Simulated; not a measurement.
**SnPbO3 (Pm-3m): equation of state with a fit from a Python script**

Where is the equilibrium volume of SnPbO3 (Pm-3m), and how stiff is it? A script is to give an equation of state with a fit; the system is SnPbO3 (Pm-3m).

Program: the Python package of the program. Level of theory: DFT PBEsol, plane waves, PAW. These are calculated values, not measurements.

## Step 1: The system

Symmetry: Pm-3m, No. 221, cubic system. The conventional cell has a = 4.128 Å, b = 4.128 Å, c = 4.128 Å, α = 90.00°, β = 90.00°, γ = 90.00°. Sn (site symmetry m-3m) has 6 O at 2.06 Å as nearest neighbours. Pb (site symmetry m-3m) is surrounded by 12 O at 2.92 Å. Around O (site symmetry 4/mmm) lie 2 Sn at 2.06 Å and 4 Pb at 2.92 Å.

No structure file is read: the coordinates are typed or built in the script.

## Step 2: Script

eos_snpbo3.py

```python
# -*- coding: utf-8 -*-
"""Bulk modulus of SnPbO3 from an E(V) curve."""

import dft as az
import numpy as np

VECTORS = np.array([
    [4.127671, 0.0, 0.0],
    [0.0, 4.127671, 0.0],
    [0.0, 0.0, 4.127671],
])
SITES = [
    ("Sn", (0.5, 0.5, 0.5)),
    ("Pb", (0.0, 0.0, 0.0)),
    ("O", (0.5, 0.5, 0.0)),
    ("O", (0.5, 0.0, 0.5)),
    ("O", (0.0, 0.5, 0.5)),
]


def on_lattice(cell):
    crystal = az.Crystal(lattice=az.Lattice.of(cell))
    for symbol, position in SITES:
        crystal = crystal.atom(symbol, position)
    return crystal


def main():
    # uniform scaling of the cell
    volumes, energies = [], []
    for scale in np.linspace(0.94, 1.06, 7):
        cell = VECTORS * scale ** (1 / 3)
        calculation = on_lattice(cell).calculation().functional("pbesol").occupations("fixed").basis(500).kpoints(4, 4, 4)
        r = calculation.run().report
        volumes.append(abs(np.linalg.det(cell)) / len(SITES))
        energies.append(r["free_energy_ev"] / len(SITES))
        print(f"V = {volumes[-1]:8.4f} A^3/atom  F = {energies[-1]:.5f} eV/atom")

    # third-order Birch-Murnaghan: a cubic in V^(-2/3)
    x = np.array(volumes) ** (-2 / 3)
    poly = np.polynomial.Polynomial.fit(x, energies, 3).convert()
    roots = poly.deriv().roots()
    x0 = min((r.real for r in roots if abs(r.imag) < 1e-9 and poly.deriv(2)(r.real) > 0), key=lambda r: abs(r - x.mean()))
    v0 = x0 ** -1.5
    b0 = 4 / 9 * poly.deriv(2)(x0) * v0 ** (-7 / 3) * 160.21766
    b1 = 4 + 2 / 3 * x0 * poly.deriv(3)(x0) / poly.deriv(2)(x0)
    print(f"V0 = {v0:.4f} A^3/atom, B0 = {b0:.1f} GPa, dB/dP = {b1:.2f}")


if __name__ == "__main__":
    main()
```

## Step 3: The input behind the calls

The engine receives this input (first run):

```yaml
crystal:
  lattice:
    - [4.043409172948071, 0.0, 0.0]
    - [0.0, 4.043409172948071, 0.0]
    - [0.0, 0.0, 4.043409172948071]
  atoms:
    - { symbol: Sn, position: [0.5, 0.5, 0.5] }
    - { symbol: Pb, position: [0.0, 0.0, 0.0] }
    - { symbol: O, position: [0.5, 0.5, 0.0] }
    - { symbol: O, position: [0.5, 0.0, 0.5] }
    - { symbol: O, position: [0.0, 0.5, 0.5] }
basis:
  ecutwfc: 500.0
kpoints:
  mp_grid:
    grid: [4, 4, 4]
hamiltonian:
  xc: pbesol
scf:
  occupations:
    method: fixed
```

## Step 4: The run

Run with:

```sh
$ python eos_snpbo3.py
```

The program printed:

```text
V =  13.2213 A^3/atom  F = -3877.32596 eV/atom
V =  13.5026 A^3/atom  F = -3877.32920 eV/atom
V =  13.7839 A^3/atom  F = -3877.32646 eV/atom
V =  14.0652 A^3/atom  F = -3877.31838 eV/atom
V =  14.3465 A^3/atom  F = -3877.30562 eV/atom
V =  14.6278 A^3/atom  F = -3877.28870 eV/atom
V =  14.9091 A^3/atom  F = -3877.26811 eV/atom
V0 = 13.5085 A^3/atom, B0 = 163.6 GPa, dB/dP = 4.90
```

Run time: 9.5 s. Hardware: 1 thread of Arm Neoverse V1, shared host; peak memory 0.41 GiB.

## Step 5: What changed from run to run

The engine's inputs for some of the other runs:

Run 2, against run 1:

```diff
@@ -3,3 +3,3 @@
-    - [4.043409172948071, 0.0, 0.0]
-    - [0.0, 4.043409172948071, 0.0]
-    - [0.0, 0.0, 4.043409172948071]
+    - [4.07188482362549, 0.0, 0.0]
+    - [0.0, 4.07188482362549, 0.0]
+    - [0.0, 0.0, 4.07188482362549]
```

Run 4, against run 1:

```diff
@@ -3,3 +3,3 @@
-    - [4.043409172948071, 0.0, 0.0]
-    - [0.0, 4.043409172948071, 0.0]
-    - [0.0, 0.0, 4.043409172948071]
+    - [4.127671, 0.0, 0.0]
+    - [0.0, 4.127671, 0.0]
+    - [0.0, 0.0, 4.127671]
```

Run 5, against run 1:

```diff
@@ -3,3 +3,3 @@
-    - [4.043409172948071, 0.0, 0.0]
-    - [0.0, 4.043409172948071, 0.0]
-    - [0.0, 0.0, 4.043409172948071]
+    - [4.155007366192701, 0.0, 0.0]
+    - [0.0, 4.155007366192701, 0.0]
+    - [0.0, 0.0, 4.155007366192701]
```

Lines on the test bed's own set-up are left out of the output.

A comment line of the script is reworded here; the code is as run.

## Step 6: The runs side by side

From the records of these 7 runs:

```csv
run,volume (Å³/atom),energy from run 2 (meV/atom),gap on the mesh (eV),SCF cycles,CPU time (s)
1,13.221,3.24,1.68,6,1.2
2,13.503,0.00,1.41,6,0.99
3,13.784,2.74,1.15,6,1
4,14.065,10.82,0.90,6,1.1
5,14.346,23.58,0.67,6,1.1
6,14.628,40.50,0.44,6,1.1
7,14.909,61.09,0.22,6,1.1
```

## Step 7: Summary of results

| quantity | value |
| --- | --- |
| runs compared | 7 |
| range of energy | 61.09 meV/atom |
| lowest point, volume (Å³/atom) | 13.503 |
| equilibrium volume (fit) | 13.51 Å³/atom |
| bulk modulus (fit) | 164 GPa |

A third-order Birch-Murnaghan fit through the 7 points has its minimum at 13.51 Å³ an atom, 4.0 % below the typed cell, with a bulk modulus of 164 GPa and dB/dP = 4.9. From that minimum the energy rises by 3.3 meV an atom on the compressed side and 61.1 meV on the expanded side. The window is off centre, so dB/dP is rough. Caveats:
- For a gap this small the mesh is coarse, and bands can meet between its points.
- Spin-orbit coupling, which matters for elements this heavy, is left out.
- This cell is a computed structure, which may not be the phase found in nature.
